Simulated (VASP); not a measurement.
# Ta2C (P-3m1) in VASP: further runs

One crystal, Ta2C, is run at these levels: PBE; tasks: single point.

Program: VASP 6.6.1. These are calculated values, not measurements. Logs are shortened: lines on timing, memory, paths and dates and some standing lists are left out, and cuts for length are marked.

**1. Starting point**

The structure is trigonal, space group P-3m1 (No. 164). Conventional cell: a = 3.106 Å, b = 3.106 Å, c = 4.946 Å, α = 90.00°, β = 90.00°, γ = 120.00°. Ta (site symmetry 3m) is surrounded by 3 C at 2.18 Å. C (site symmetry -3m) has 6 Ta at 2.18 Å as nearest neighbours.

**2. Single point, PBE**

INCAR

```
ADDGRID = F ; ALGO = Normal
EDIFF = 1E-6 ; ENCUT = 400
GGA = PE ; ISIF = 2
ISMEAR = 0 ; LASPH = T
LCHARG = F ; LREAL = F
LWAVE = F ; NELM = 100
PREC = Accurate ; SIGMA = 0.02
```

KPOINTS

```
k-points
0
Gamma
  15 15 8
```

POSCAR

```
Ta2C
1.0
    3.1059000000      0.0000000000      0.0000000000
   -1.5529500000      2.6897883016      0.0000000000
    0.0000000000      0.0000000000      4.9464000000
Ta C
2 1
Direct
    0.6666666667      0.3333333333      0.7479900000
    0.3333333333      0.6666666667      0.2520100000
    0.0000000000      0.0000000000      0.0000000000
```

Potentials or basis: VASP PAW PBE potentials, release 64 (Ta_pv, C).

The run is started by

```console
$ cat potpaw_PBE.64/Ta_pv/POTCAR potpaw_PBE.64/C/POTCAR > POTCAR
$ mpirun -np 1 vasp_std > vasp.out
```

OUTCAR:

```text
EDIFF = 1E-6
   ENCUT = 400
   GGA = PE
   ISIF = 2
   ISMEAR = 0
   LASPH = T
   LREAL = F
   NELM = 100
   PREC = Accurate

 Found    192 irreducible k-points:

 Following reciprocal coordinates:
            Coordinates               Weight
  0.000000  0.000000  0.000000      1.000000
  0.066667  0.000000  0.000000      6.000000
  0.133333  0.000000  0.000000      6.000000
  0.200000 -0.000000  0.000000      6.000000
  0.266667  0.000000  0.000000      6.000000
  0.333333 -0.000000  0.000000      6.000000
   k-points           NKPTS =    192   k-points in BZ     NKDIM =    192   number of bands    NBANDS=     17
   number of dos      NEDOS =    301   number of ions     NIONS =      3
   total plane-waves  NPLWV =  12800
   dimension x,y,z NGX =    20 NGY =   20 NGZ =   32
   dimension x,y,z NGXF=    40 NGYF=   40 NGZF=   64
   ions per type =               2   1
   NGX,Y,Z   is equivalent  to a cutoff of  10.71, 10.71, 10.76 a.u.
   NGXF,Y,Z  is equivalent  to a cutoff of  21.41, 21.41, 21.51 a.u.
 SYSTEM =  unknown system
   PREC   = accura    normal or accurate (medium, high low for compatibility)
   ISTART =      0    job   : 0-new  1-cont  2-samecut
   ICHARG =      2    charge: 1-file 2-atom 10-const
   ISPIN  =      1    spin polarized calculation?
   LNONCOLLINEAR =      F non collinear calculations
   LSORBIT =      F    spin-orbit coupling
   LASPH  =      T    aspherical Exc in radial PAW
   ENCUT  =  400.0 eV  29.40 Ry    5.42 a.u.   5.06  5.06  8.07*2*pi/ulx,y,z
   NELM   =    100;   NELMIN=  2; NELMDL= -5     # of ELM steps
   EDIFF  = 0.1E-05   stopping-criterion for ELM
   LREAL  =      F    real-space projection
   EDIFFG = 0.1E-04   stopping-criterion for IOM
   NSW    =      0    number of steps for IOM
   IBRION =     -1    ionic relax: 0-MD 1-quasi-New 2-CG
   NFREE  =      0    steps in history (QN), initial steepest desc. (CG)
   ISIF   =      2    stress and relaxation
   ISYM   =      2    0-nonsym 1-usesym 2-fastsym
   POTIM  = 0.5000    time-step for ionic-motion
   TEBEG  =    0.0;   TEEND  =   0.0 temperature during run
   PSTRESS=    0.0 pullay stress
   NELECT =      26.0000    total number of electrons
   NUPDOWN=      -1.0000    fix difference up-down
   EMIN   =  10.00;   EMAX   =-10.00  energy-range for DOS
   EFERMI =   0.00;   METHOD = LEGACY
   ISMEAR =     0;   SIGMA  =   0.02  broadening in eV -4-tet -1-fermi 0-gaus
   EFERMI_NEDOS =   21; number of points for ismear=-14 and -15
   IALGO  =     38    algorithm
   IMIX   =      4    mixing-type and parameters
     AMIX     =   0.40;   BMIX     =  1.00
     AMIX_MAG =   1.60;   BMIX_MAG =  1.00
  volume/ion in A,a.u.               =      13.77        92.95
  Fermi-wavevector in a.u.,A,eV,Ry     =   1.402817  2.650940 26.774843  1.967895
  Thomas-Fermi vector in A             =   2.525541
   LORBIT       =      0    0 simple, 1 ext, 2 COOP (PROOUT), +10 PAW based schemes
   GGA     = PE    functional components
   LHFCALC =     F    Hartree Fock is set to
   AEXX    =    0.0000 exact exchange contribution
   IVDW    =     0    specifies the selected vdW correction
   LEPSILON=     F    determine dielectric tensor
   LRPA    =     F    only Hartree local field effects (RPA)
 non-spin polarized calculation
 Gauss-broadening in eV      SIGMA  =   0.02
  energy-cutoff  :      400.00
  volume of cell :       41.32
 maximum number of plane-waves:       768
   NGX = 11   NGY = 11   NGZ = 17

 number of electron      26.0000004 magnetization

 Free energy of the ion-electron system (eV)
  ---------------------------------------------------
  ext. energy  EPLUGINS =         0.00000000
  ---------------------------------------------------
  free energy    TOTEN  =       -34.66969194 eV

  energy without entropy =      -34.66959499  energy(sigma->0) =      -34.66964346

 E-fermi :   6.5583     XC(G=0): -12.7667

 val. band max:        6.5492105683   @ k =   0.0000   0.0000   0.0000
 cond. band min:       6.5670176428   @ k =  -0.1333   0.3333   0.2500
 fundamental gap:      0.0178070746
 Fermi energy:         6.5582503448

 k-point     1 :       0.0000    0.0000    0.0000
  band No.  band energies     occupation
      1     -28.2939      2.00000
      2     -27.6225      2.00000
      3     -27.6225      2.00000
      4     -27.5122      2.00000
      5     -27.5122      2.00000
      6     -27.4258      2.00000
[... 9 lines left out ...]
     16       7.6943      0.00000
     17       8.9522      0.00000

 k-point     2 :       0.0667    0.0000    0.0000
  band No.  band energies     occupation
      1     -28.2819      2.00000
      2     -27.6490      2.00000
      3     -27.6319      2.00000
      4     -27.5382      2.00000
      5     -27.5147      2.00000
      6     -27.4303      2.00000
[... 9 lines left out ...]
     16       7.5246      0.00000
     17       9.1307      0.00000

 k-point     3 :       0.1333    0.0000    0.0000
  band No.  band energies     occupation
      1     -28.2472      2.00000
      2     -27.7236      2.00000
      3     -27.6573      2.00000
      4     -27.6105      2.00000
      5     -27.5227      2.00000
      6     -27.4441      2.00000
[... 9 lines left out ...]
     16       7.5658      0.00000
     17       9.5016      0.00000

 k-point     4 :       0.2000   -0.0000    0.0000
  band No.  band energies     occupation
      1     -28.1931      2.00000
      2     -27.8329      2.00000
      3     -27.7138      2.00000
      4     -27.6929      2.00000
      5     -27.5362      2.00000
      6     -27.4679      2.00000
[... 9 lines left out ...]
     16       8.1566      0.00000
     17       9.9263      0.00000

 k-point     5 :       0.2667    0.0000    0.0000
  band No.  band energies     occupation
      1     -28.1258      2.00000
      2     -27.9565      2.00000
      3     -27.8280      2.00000
      4     -27.7317      2.00000
      5     -27.5533      2.00000
      6     -27.5016      2.00000
[... 9 lines left out ...]
     16       8.9287      0.00000
     17      10.2922      0.00000

 k-point     6 :       0.3333   -0.0000    0.0000
  band No.  band energies     occupation
      1     -28.0908      2.00000
      2     -28.0354      2.00000
      3     -27.9324      2.00000
      4     -27.7675      2.00000
      5     -27.5708      2.00000
      6     -27.5439      2.00000
[... 9 lines left out ...]
     16       9.8022      0.00000
     17      10.5365      0.00000

 [... further k-points ...]

------------------------ aborting loop because EDIFF is reached ----------------------------------------

  FORCE on cell =-STRESS in cart. coord.  units (eV):
  Direction    XX          YY          ZZ          XY          YZ          ZX
  --------------------------------------------------------------------------------------
  -------------------------------------------------------------------------------------
  Total        1.0247908      1.0247908      0.9040604      0.0000000      0.0000000      0.0000000
  in kB       39.7329669     39.7329669     35.0520325      0.0000000      0.0000000      0.0000000
  external PRESSURE =      38.1726554 kB  Pullay stress =       0.0000000 kB

 VOLUME and BASIS-vectors are now :
 -----------------------------------------------------------------------------
  energy-cutoff  :      400.00
  volume of cell :       41.32
      direct lattice vectors                 reciprocal lattice vectors
     3.105900000  0.000000000  0.000000000     0.321967868  0.185888235  0.000000000
    -1.552950000  2.689788302  0.000000000     0.000000000  0.371776470  0.000000000
     0.000000000  0.000000000  4.946400000     0.000000000  0.000000000  0.202167233

 POSITION                                       TOTAL-FORCE (eV/Angst)
 -----------------------------------------------------------------------------------
      1.55295      0.89660      3.69986        -0.000000      0.000000     -0.301543
     -0.00000      1.79319      1.24654         0.000000      0.000000      0.301543
      0.00000      0.00000      0.00000        -0.000000      0.000000     -0.000000
 -----------------------------------------------------------------------------------
    total drift:                                0.000000     -0.000000      0.000000

  FREE ENERGIE OF THE ION-ELECTRON SYSTEM (eV)
  ---------------------------------------------------
  free  energy   TOTEN  =       -34.6696919356 eV

  energy  without entropy=      -34.6695949909  energy(sigma->0) =      -34.66964346
```

OSZICAR:

```text
N       E                     dE             d eps       ncg     rms          rms(c)
DAV:   1     0.170480711531E+03    0.17048E+03   -0.13411E+04  6544   0.132E+03
DAV:   2    -0.326425356818E+02   -0.20312E+03   -0.20085E+03  7740   0.374E+02
DAV:   3    -0.387052033135E+02   -0.60627E+01   -0.60059E+01  8787   0.597E+01
DAV:   4    -0.387572437111E+02   -0.52040E-01   -0.51845E-01  8354   0.560E+00
DAV:   5    -0.387577502275E+02   -0.50652E-03   -0.50571E-03  9046   0.480E-01    0.280E+01
DAV:   6    -0.349018259340E+02    0.38559E+01   -0.25040E+01  7539   0.287E+01    0.120E+01
DAV:   7    -0.347091321590E+02    0.19269E+00   -0.15074E+00  7836   0.829E+00    0.569E+00
DAV:   8    -0.346735067526E+02    0.35625E-01   -0.16958E-01  8239   0.326E+00    0.563E-01
DAV:   9    -0.346699793313E+02    0.35274E-02   -0.29483E-02  8691   0.106E+00    0.180E-01
DAV:  10    -0.346697971993E+02    0.18213E-03   -0.55279E-03  8319   0.561E-01    0.807E-02
DAV:  11    -0.346696917414E+02    0.10546E-03   -0.73605E-04  7701   0.163E-01    0.265E-02
DAV:  12    -0.346696927138E+02   -0.97235E-06   -0.29389E-05  8793   0.451E-02    0.583E-03
DAV:  13    -0.346696919356E+02    0.77821E-06   -0.23375E-06  6614   0.126E-02
   1 F= -.34669692E+02 E0= -.34669643E+02  d E =-.969447E-04
```

Run time: 78 s. Hardware: 1 thread of AMD EPYC 7R43 (Zen 3), shared host; peak memory 0.17 GiB.

The run converged, but some of its settings lie outside the range that counts as converged, so its numbers aren't taken as properties of the crystal.

Results:

- Free energy: -34.6697 eV
- Largest force: 0.302 eV/Å
- Band gap on the k mesh: none (metal or under the smearing width)

Caveat: the cutoff is under 1.25 times the usual one of these potentials, so pressure, stress and relaxed cells hold a basis-set (Pulay) error.

**3. Single point, PBE**

INCAR is that of step 2.

KPOINTS is that of step 2.

POSCAR

```
Ta2C
1.0
    3.1059000000      0.0000000000      0.0000000000
   -1.5529500000      2.6897883016      0.0000000000
    0.0000000000      0.0000000000      4.9464000000
Ta C
2 1
Direct
    0.6659420000      0.3523270000      0.7516750000
    0.3368170000      0.6397360000      0.2413060000
    0.0096560000      0.0175360000      0.0013920000
```

Potentials or basis: VASP PAW PBE potentials, release 64 (Ta_pv, C).

The run is started by

```console
$ cat potpaw_PBE.64/Ta_pv/POTCAR potpaw_PBE.64/C/POTCAR > POTCAR
$ mpirun -np 1 vasp_std > vasp.out
```

It took 8.1 min on 1 thread of AMD EPYC 7R43 (Zen 3), shared host; peak memory 0.44 GiB.

These settings aren't checked as converged: the numbers below hold their error.

What came out:

| Quantity | Value |
| --- | --- |
| Free energy | -34.4946 eV |
| Largest force | 2.451 eV/Å |
| Band gap on the k mesh | none (metal or under the smearing width) |

Caveat: the cutoff is under 1.25 times the usual one of these potentials, so pressure, stress and relaxed cells hold a basis-set (Pulay) error.

**4. Single point, PBE**

INCAR

```
ADDGRID = F ; ALGO = Normal
EDIFF = 1E-6 ; ENCUT = 400
GGA = PE ; ISIF = 2
ISMEAR = -5 ; LASPH = T
LCHARG = F ; LREAL = F
LWAVE = F ; NELM = 100
PREC = Accurate ; SIGMA = 0.15
```

KPOINTS is that of step 3.

POSCAR

```
Ta2C
1.0
    3.1059000000      0.0000000000      0.0000000000
   -1.5529500000      2.6897883016      0.0000000000
    0.0000000000      0.0000000000      4.9464000000
Ta C
2 1
Direct
    0.6666666667      0.3333333333      0.7479900000
    0.3333333333      0.6666666667      0.2520100000
    0.0000000000      0.0000000000      0.0000000000
```

The run is started by

```console
$ cat potpaw_PBE.64/Ta_pv/POTCAR potpaw_PBE.64/C/POTCAR > POTCAR
$ mpirun -np 1 vasp_std > vasp.out
```

Run time: 1.9 min. Hardware: 1 thread of AMD EPYC 7R43 (Zen 3), shared host; peak memory 0.17 GiB.

The run converged, but some of its settings lie outside the range that counts as converged, so its numbers aren't taken as properties of the crystal.

Results:

```
Free energy            : -34.6684 eV
Largest force          : 0.237 eV/Å
Band gap on the k mesh : none (metal or under the smearing width)
```

Caveat: the cutoff is under 1.25 times the usual one of these potentials, so pressure, stress and relaxed cells hold a basis-set (Pulay) error; tetrahedron occupations give inexact forces and stress in metals.
